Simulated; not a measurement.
# Band structure of YSb

```
Y Sb
1.0
     0.00000    3.09500    3.09500
     3.09500    0.00000    3.09500
     3.09500    3.09500    0.00000
Y Sb
1 1
Direct
  0.50000 0.50000 0.50000
  0.00000 0.00000 0.00000
```

Atom numbers follow the list: Y1, Sb2.

The cell is COD entry 1537612, as deposited and not checked against the literature; nothing was relaxed. It differs from other determinations.

Spin–orbit coupling is left out, though it moves levels of the heavy atoms by tenths of an eV or more.

The calculation used DFT, PBE, all-electron LAPW, scalar-relativistic.

Numerical set-up: a Γ-centred 11×11×11 k mesh, Fermi–Dirac smearing of 0.03 eV, basis error target 1 meV/atom, no spin polarisation.

Points in fractions of the reciprocal vectors of this cell: Γ (0, 0, 0), X (0.5, 0, 0.5), U (0.625, 0.25, 0.625), K (0.375, 0.375, 0.75), L (0.5, 0.5, 0.5), W (0.5, 0.25, 0.75). The path joins them by straight lines in the order Γ–X–U–K–Γ–L–W–X; legs that retrace an earlier one aren't tabulated. Energies are in eV from the Fermi level.

Task: Metal or insulator at this level of theory?

Result: No gap opens: metallic or semimetallic.

Task: Tabulate bands 22 to 28, counted from the lowest band of the run, along the path.

Result: 
```tsv
k (1/Å)	point	band 22	band 23	band 24	band 25	band 26	band 27	band 28
0.00	Γ	-9.93	0.64	0.64	0.64	1.02	1.02	1.02
0.15		-9.86	-0.28	0.23	0.23	0.91	1.54	1.54
0.29		-9.66	-1.42	-0.21	-0.21	0.63	1.74	2.26
0.44		-9.39	-2.32	-0.52	-0.52	0.28	1.89	2.92
0.58		-9.12	-2.88	-0.70	-0.70	-0.04	2.07	3.38
0.73		-8.92	-3.08	-0.79	-0.79	-0.30	2.25	3.53
0.87		-8.81	-3.03	-0.82	-0.82	-0.46	2.38	3.14
1.02	X	-8.78	-2.97	-0.83	-0.83	-0.51	2.43	2.83
1.07		-8.77	-2.97	-0.99	-0.85	-0.37	2.46	2.87
1.12		-8.76	-2.96	-1.27	-0.90	-0.15	2.57	2.96
1.17		-8.74	-2.93	-1.58	-0.99	0.07	2.74	3.10
1.22		-8.71	-2.90	-1.88	-1.09	0.28	2.96	3.24
1.27		-8.67	-2.86	-2.19	-1.20	0.50	3.22	3.25
1.32		-8.64	-2.81	-2.48	-1.31	0.73	3.16	3.41
1.37	U	-8.60	-2.75	-2.74	-1.42	0.97	3.05	3.42
1.46		-8.58	-2.90	-2.65	-1.54	1.19	2.94	3.29
1.55		-8.57	-3.01	-2.54	-1.73	1.54	2.71	3.18
1.64		-8.56	-3.06	-2.43	-1.88	1.92	2.37	3.13
1.73		-8.56	-3.06	-2.43	-1.88	1.92	2.37	3.13
1.82		-8.57	-3.01	-2.54	-1.73	1.54	2.71	3.18
1.91		-8.58	-2.90	-2.65	-1.54	1.19	2.94	3.29
2.00	K	-8.60	-2.75	-2.74	-1.42	0.97	3.05	3.42
2.15		-8.55	-3.32	-2.51	-1.66	1.79	2.68	3.27
2.30		-8.65	-3.46	-2.17	-1.73	2.26	2.67	2.97
2.46		-8.93	-3.12	-1.72	-1.61	1.86	2.60	2.90
2.61		-9.29	-2.39	-1.26	-1.17	1.51	2.16	2.47
2.76		-9.62	-1.38	-0.70	-0.54	1.24	1.70	1.99
2.92		-9.85	-0.23	0.03	0.13	1.08	1.33	1.47
3.07	Γ	-9.93	0.64	0.64	0.64	1.02	1.02	1.02
3.20		-9.88	-0.01	0.21	0.21	1.14	1.14	1.33
3.32		-9.72	-0.97	-0.38	-0.38	1.32	1.32	1.53
3.45		-9.48	-1.94	-0.90	-0.90	1.59	1.59	1.66
3.57		-9.17	-2.83	-1.31	-1.31	1.86	1.94	1.94
3.70		-8.85	-3.56	-1.62	-1.62	2.16	2.33	2.33
3.83		-8.59	-4.08	-1.80	-1.80	2.59	2.67	2.67
3.95	L	-8.48	-4.26	-1.86	-1.86	2.81	2.81	3.07
4.05		-8.49	-4.21	-1.90	-1.85	2.66	2.80	3.01
4.16		-8.50	-4.07	-2.00	-1.81	2.47	2.66	2.98
4.26		-8.52	-3.83	-2.13	-1.77	2.35	2.39	3.05
4.36		-8.54	-3.53	-2.27	-1.78	2.15	2.28	3.12
4.46		-8.55	-3.17	-2.39	-1.87	2.05	2.25	3.15
4.57		-8.57	-2.79	-2.46	-2.08	2.12	2.25	2.92
4.67	W	-8.57	-2.49	-2.49	-2.31	2.25	2.25	2.68
4.74		-8.58	-2.63	-2.32	-2.26	1.85	2.61	2.68
4.81		-8.61	-2.74	-2.13	-2.09	1.42	2.66	2.91
4.89		-8.65	-2.83	-1.90	-1.84	0.99	2.64	3.14
4.96		-8.70	-2.89	-1.65	-1.53	0.55	2.61	3.30
5.03		-8.74	-2.94	-1.36	-1.20	0.13	2.57	3.17
5.10		-8.77	-2.96	-1.05	-0.93	-0.26	2.49	2.91
5.18	X	-8.78	-2.97	-0.83	-0.83	-0.51	2.43	2.83
```

Cost: the run behind this (2 atoms in its input) needed 24 s (wall time) on one thread of Arm Neoverse V2, with a peak memory of 0.38 GiB. Command: `dft run input.yaml --threads 1 --pin off --max-ram 2048MiB --backend cpu --events-out ev --progress --plain --runs-dir out`. The host was shared, and the program was a development build.
